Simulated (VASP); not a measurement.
# MgSe: convergence, equation of state

MgSe, Fm-3m (no. 225), 2 atoms in the cell. PBEsol; PAW potentials Se, Mg (PBE set). VASP 6.6.1.

Wanted: equilibrium volume within 0.2 %; bulk modulus within 1 %.

What the run is for: equation of state.

Caution: some rows' minima lie outside the volumes run, so their values are extrapolated.

The series start from Plane-wave cutoff (eV): 270; k-point mesh: 7 × 7 × 7; Volumes: 5 from 0.92 to 1.08; Precision mode (PREC): Accurate; Electronic threshold (eV): 1e-6; Aspherical gradient terms in the spheres (LASPH): yes; Start of each volume: each volume from scratch. Each series keeps the choices made before it, and each single choice may use up half of a tolerance. Times cover all steps of a run.

## Plane-wave cutoff (eV)

| Plane-wave cutoff (eV) | Equilibrium volume (Å³/atom) | Bulk modulus (GPa) | Time (s) |
|---|---|---|---|
| 170 | 20.35 | 63.57 | 9.0 |
| 210 | 20.22 | 65.79 | 10 |
| 240 | 20.23 | 65.18 | 11 |
| 270 | 20.23 | 65.33 | 12 |
| 320 | 20.22 | 65.34 | 13 |
| 370 | 20.22 | 65.35 | 14 |
| 440 | 20.22 | 65.39 | 19 |
| 550 | 20.22 | 65.4 | 22 |
| 600 (reference) | 20.22 | 65.41 | 21 |

Chosen: 240, the loosest value from which every tighter one stays within half of the tolerance.

## k-point mesh

| k-point mesh | Equilibrium volume (Å³/atom) | Bulk modulus (GPa) | Time (s) |
|---|---|---|---|
| 2 × 2 × 2 | 22.52 | 46.13 | 7.7 |
| 3 × 3 × 3 | 20.74 | 63.8 | 8.5 |
| 4 × 4 × 4 | 20.36 | 65.72 | 9.5 |
| 5 × 5 × 5 | 20.27 | 65.65 | 9.7 |
| 6 × 6 × 6 | 20.24 | 65.33 | 11 |
| 7 × 7 × 7 | 20.23 | 65.18 | 11 |
| 9 × 9 × 9 | 20.22 | 65.24 | 14 |
| 11 × 11 × 11 (reference) | 20.22 | 65.28 | 17 |

Chosen: 6 × 6 × 6.

## Volumes

| Volumes | Equilibrium volume (Å³/atom) | Bulk modulus (GPa) | Time (s) |
|---|---|---|---|
| 5 from 0.88 to 1.12 | 20.23 | 65.29 | 10 |
| 5 from 0.92 to 1.08 | 20.24 | 65.33 | 11 |
| 7 from 0.91 to 1.09 (reference) | 20.24 | 65.45 | 16 |

Chosen: 5 from 0.88 to 1.12.

## Precision mode (PREC)

| Precision mode (PREC) | Equilibrium volume (Å³/atom) | Bulk modulus (GPa) | Time (s) |
|---|---|---|---|
| SingleN | 19.92 | 66.86 | 7.8 |
| Normal | 20.22 | 65.28 | 8.2 |
| Accurate (reference) | 20.23 | 65.29 | 10 |

Chosen: Normal.

## Electronic threshold (eV)

| Electronic threshold (eV) | Equilibrium volume (Å³/atom) | Bulk modulus (GPa) | Time (s) |
|---|---|---|---|
| 0.001 | 20.22 | 65.28 | 6.6 |
| 0.0001 | 20.22 | 65.28 | 6.6 |
| 1e-5 | 20.22 | 65.28 | 7.6 |
| 1e-6 | 20.22 | 65.28 | 8.2 |
| 1e-7 (reference) | 20.22 | 65.28 | 8.4 |

Chosen: 0.001.

## Aspherical gradient terms in the spheres (LASPH)

| Aspherical gradient terms in the spheres (LASPH) | Equilibrium volume (Å³/atom) | Bulk modulus (GPa) | Time (s) |
|---|---|---|---|
| yes | 20.22 | 65.28 | 6.6 |
| no | 20.22 | 65.28 | 3.4 |

Chosen: yes; no would be accurate enough too and is faster here.

## Start of each volume

| Start of each volume | Equilibrium volume (Å³/atom) | Bulk modulus (GPa) | Time (s) |
|---|---|---|---|
| each volume from scratch | 20.22 | 65.28 | 6.6 |
| orbitals of the volume before (WAVECAR) | 20.22 | 65.29 | 6.9 |

Chosen: each volume from scratch; no other choice that stays within half of the tolerance saves 30 % of the time.

## All choices together

| Input | Equilibrium volume (Å³/atom) | Bulk modulus (GPa) | Time (s) |
|---|---|---|---|
| the program's defaults (naive) | 20.4 | 66.28 | 3.0 |
| chosen settings | 20.22 | 65.28 | 6.6 |
| reference settings throughout | 20.22 | 65.4 | 60 |

The tolerance is met.

## The input

INCAR:
```
GGA = PS
ISMEAR = 0
SIGMA = 0.03
LWAVE = F
LCHARG = F
ISIF = 2
NSW = 0
PREC = Normal
LASPH = T
LREAL = F
ALGO = Normal
EDIFF = 0.001
NELM = 120
GGA_COMPAT = F
ENCUT = 240
EFERMI = MIDGAP
```

KPOINTS:
```
Automatic mesh
0
Gamma
  6 6 6
  0 0 0
```

POSCAR.step1:
```
MgSe
1.0
    0.0000000000      2.6118029641      2.6118029641
    2.6118029641      0.0000000000      2.6118029641
    2.6118029641      2.6118029641      0.0000000000
Se Mg
1 1
Direct
    0.5000000000      0.5000000000      0.5000000000
    0.0000000000      0.0000000000      0.0000000000
```

POSCAR.step2:
```
MgSe
1.0
    0.0000000000      2.6698619393      2.6698619393
    2.6698619393      0.0000000000      2.6698619393
    2.6698619393      2.6698619393      0.0000000000
Se Mg
1 1
Direct
    0.5000000000      0.5000000000      0.5000000000
    0.0000000000      0.0000000000      0.0000000000
```

POSCAR.step3:
```
MgSe
1.0
    0.0000000000      2.7255000000      2.7255000000
    2.7255000000      0.0000000000      2.7255000000
    2.7255000000      2.7255000000      0.0000000000
Se Mg
1 1
Direct
    0.5000000000      0.5000000000      0.5000000000
    0.0000000000      0.0000000000      0.0000000000
```

POSCAR.step4:
```
MgSe
1.0
    0.0000000000      2.7789547475      2.7789547475
    2.7789547475      0.0000000000      2.7789547475
    2.7789547475      2.7789547475      0.0000000000
Se Mg
1 1
Direct
    0.5000000000      0.5000000000      0.5000000000
    0.0000000000      0.0000000000      0.0000000000
```

POSCAR.step5:
```
MgSe
1.0
    0.0000000000      2.8304285349      2.8304285349
    2.8304285349      0.0000000000      2.8304285349
    2.8304285349      2.8304285349      0.0000000000
Se Mg
1 1
Direct
    0.5000000000      0.5000000000      0.5000000000
    0.0000000000      0.0000000000      0.0000000000
```

Commands (each step's output is kept before the next begins):
```
cat potpaw_PBE.64/Se/POTCAR potpaw_PBE.64/Mg/POTCAR > POTCAR
cp POSCAR.step1 POSCAR
mpirun -np 1 vasp_std > vasp.out
cp POSCAR.step2 POSCAR
mpirun -np 1 vasp_std > vasp.out
cp POSCAR.step3 POSCAR
mpirun -np 1 vasp_std > vasp.out
cp POSCAR.step4 POSCAR
mpirun -np 1 vasp_std > vasp.out
cp POSCAR.step5 POSCAR
mpirun -np 1 vasp_std > vasp.out
```

The chosen input took VASP 6.6.1 6.6 s on 1 core (Intel Xeon 6975P-C (Granite Rapids)), a shared host.

## An input that fails: cutoff far too low, on coarse grids (PREC = Low)

It runs to its end, but against the unchanged starting input it is off by 0.78 % in the equilibrium volume, 52 % in the bulk modulus.

Changes against the starting input:
```
(all steps)
- PREC = Accurate
- NELM = 120
- ENCUT = 270
+ PREC = Low
+ NELM = 95
+ ENCUT = 130
```
